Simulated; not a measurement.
# ZnS with Cu replacing Zn: Gradients around a point defect

Defect: Cu replacing Zn, cell charge -1, 32 atoms; a supercell of ZnS (wurtzite type, P6_3mc) built from a COD entry, with the ions relaxed around the defect (PBE).

Space group P3m1 (No. 156); a = 7.6220, c = 12.4680 Å, γ = 120.00°.

```
site  Wyckoff  site symmetry       x       y       z
  Cu       1a            3m.  0.0000  0.0000  0.0055
 Zn2       1a            3m.  0.0000  0.0000  0.5041
 Zn3       3d            .m.  0.0069  0.5034  0.9985
 Zn4       3d            .m.  0.9996  0.4998  0.5029
 Zn9       3d            .m.  0.1643  0.8357  0.2509
Zn10       3d            .m.  0.1667  0.8333  0.7571
Zn15       1c            3m.  0.6667  0.3333  0.2483
Zn16       1c            3m.  0.6667  0.3333  0.7552
 S17       1a            3m.  0.0000  0.0000  0.1888
 S18       1a            3m.  0.0000  0.0000  0.6904
 S19       3d            .m.  0.0016  0.5008  0.1890
 S20       3d            .m.  0.9998  0.4999  0.6899
 S25       3d            .m.  0.1666  0.8334  0.4398
 S26       3d            .m.  0.1631  0.8369  0.9414
 S31       1c            3m.  0.6667  0.3333  0.4382
 S32       1c            3m.  0.6667  0.3333  0.9413
```

One atom of each set is listed.

Method: Kohn–Sham DFT, PBE, plane waves and PAW, scalar-relativistic, 420 eV cutoff, Γ-centred 3×3×2 k-points, Fermi–Dirac smearing 0.01 eV, cell charge -1.

V_zz is the principal component of the electric field gradient with the largest magnitude, η = (V_xx − V_yy)/V_zz and C_Q = eQV_zz/h.

Moments used: Q(63Cu) = -220.0 mb; Q(33S) = -69.40 mb; Q(67Zn) = 122.0 mb.

The last gradient column comes from a run on the pure host: its own cell of 4 atoms at the same lattice, PBE, 10×10×6 k-points, ions relaxed with PBE. Small differences can come from the two k-meshes.

Problem. What gradients do the nuclei at and around the defect feel?

Solution. The run is not spin-polarised.

```tsv
site	atoms alike	distance (Å)	to the next image (Å)	V_zz (10²¹ V/m²)	η	C_Q (MHz)	V_zz (η) in the pure host
Cu	1	0.00	7.62	-0.015	0.00	0.078	Zn 0.022 (0.00)
S17	1	2.29	7.96	-3.13	0.00	5.25	0.19 (0.00)
S26	3	2.30	5.91	-3.15	0.39	5.28	0.19 (0.00)
Zn9	3	3.75	6.60	-1.73	0.30	-5.10	0.022 (0.00)
Zn10	3	3.80	6.59	-2.27	0.12	-6.69	0.022 (0.00)
Zn3	3	3.81	3.81	2.22	0.89	6.56	0.022 (0.00)
S31	1	6.96	6.96	-0.092	0.00	0.154	0.19 (0.00)
Zn4	3	7.28	7.28	-0.36	0.39	-1.05	0.022 (0.00)
```

The nearest sites are listed, then the nearest (where missing) and the farthest of each element: 8 of 16 sites, with |V_zz| up to 1.27 on the others.

Against the pure host, among the host's own atoms, the gradient tensor moves most on S17 at 2.29 Å, by 3.32 along its most changed direction (V_zz from 0.19 to -3.13); on Zn4, the farthest listed (7.28 Å), it moves by 0.38. On S26 the largest value lies along another axis than in the host, so the two V_zz can't be compared directly. On S17 and S31 the defect's part outweighs the host's, and V_zz turns sign along the same axis.

The impurity has 4 S at 2.29–2.30 Å.

The defect repeats with the cell of 32 atoms, so it feels its images. Zn3, S31 and Zn4 lie about as near to a second image as to the first, so V_zz and η there (zeros too) aren't those beside a lone defect. The relaxation keeps the site symmetry 3m of the start, so the impurity can move only along its axis; a start off the site could end lower. A uniform background compensates the cell's charge. Where η is near 1 the sign of V_zz means little.

The relaxation (5 steps) took 8.2 min of wall time (8.2 min of CPU time) and 1.4 GiB at its peak, on 1 thread of Arm Neoverse V1 (aarch64; 8 cores open to the job, memory cap 3.0 GiB, no GPU), a shared host with a load of 0.8 a core.
